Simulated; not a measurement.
The system is Ta2O5.

```
Ta O
1.0
     3.84141    0.00000    0.00000
     0.00000    3.86272    0.00000
    -1.81894    0.00000    6.79012
Ta O
2 5
Cartesian
  0.9667 0.0000 1.4170
  1.0558 0.0000 5.3731
  1.0112 0.0000 3.3951
  2.8771 0.0000 0.8785
  -0.8547 0.0000 5.9116
  0.9311 1.9314 1.3694
  1.0914 1.9314 5.4207
```

The cell comes from a database or a generator and needn't be the stable form of this composition.

The cell isn't the ideal one: strained by +4 %.

```yaml
Program: an electronic-structure code
Task: relaxation of the atoms
Functional: PBE
Potentials_or_basis: built-in PAW
Cutoff: "420 eV (not typed: the program's choice for these potentials)"
k_mesh: 5 × 5 × 3
Occupations: fermi-dirac, width 0.05 eV
Spin: no spin polarisation
```

At the start: volume 14.39 Å³/atom.

Problem. Where does the relaxation end?

Solution. Over 8 steps the energy falls by 7.3 meV/atom; space group P2/m (No. 10, to 0.05 Å).

The path:
```tsv
step	energy change (eV)	largest force (eV/Å)
1	0.0000	1.2928
2	-0.0479	0.1538
3	-0.0494	0.0673
4	-0.0499	0.0533
5	-0.0504	0.0421
6	-0.0507	0.0231
7	-0.0509	0.0014
8	-0.0509	0.0014
```

Final structure:
```
Ta O
1.0
     3.84141    0.00000    0.00000
     0.00000    3.86272    0.00000
    -1.81894    0.00000    6.79012
Ta O
2 5
Direct
  0.35778 0.00000 0.21412
  0.64222 0.00000 0.78588
  0.50000 0.00000 0.50000
  0.80949 0.00000 0.12827
  0.19051 0.00000 0.87173
  0.33620 0.50000 0.20693
  0.66380 0.50000 0.79307
```

Caveat: the pressure holds a Pulay correction of +0.6 GPa for the finite cutoff; the thresholds are loose for stress.

Cost: a run of the PBE relaxation behind this (7 atoms in its input) took 8 s of wall time on 4 threads of Arm Neoverse V2, with a peak memory of 0.44 GiB. Command: `dft run input.yaml --threads 4 --pin off --max-ram 11264MiB --backend cpu --events-out ev --progress --plain --runs-dir out`. The host was shared, and the program was a development build.
